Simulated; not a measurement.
The system is CuI.

```
I Cu
1.0
     4.31000    0.00000    0.00000
    -2.15500    3.73257    0.00000
     0.00000    0.00000    7.09000
I Cu
2 2
Cartesian
  2.1550 1.2442 6.2747
  0.0000 2.4884 2.7296
  2.1550 1.2442 3.5450
  0.0000 2.4884 0.0000
```

Measurements of this composition are mostly on another form, of space group No. 216.

Base run:

- Program: an electronic-structure code
- Functional: PBEsol
- Potentials or basis: all-electron LAPW, scalar-relativistic
- Cutoff: 263 eV (chosen from the basis error)
- Basis error allowed: 0.002 eV/atom
- k mesh: 7 × 7 × 4
- Occupations: fermi-dirac, width 0.05 eV
- Spin: no spin polarisation

Its results: band gap on the k mesh 0.99 eV, direct; pressure -3.2 GPa; largest force 0.126 eV/Å.

Task: The run is repeated on the same cell with these changes: functional from PBEsol to PBE. What comes out?

Result: Band gap on the k mesh 1.10 eV, direct; pressure -0.4 GPa; largest force 0.147 eV/Å.

PBE binds less tightly than PBEsol, so the same cell stands under more pressure.

Caveats: spin-orbit coupling is left out, which moves the levels of the heavy elements.

Wall-clock times with 4 atoms in the input: PBEsol band structure, 55 s; PBE band structure, 56 s. They ran on 2 threads of Arm Neoverse V1. This isn't a like-for-like benchmark. The hosts were shared with other jobs. The program was a development build.
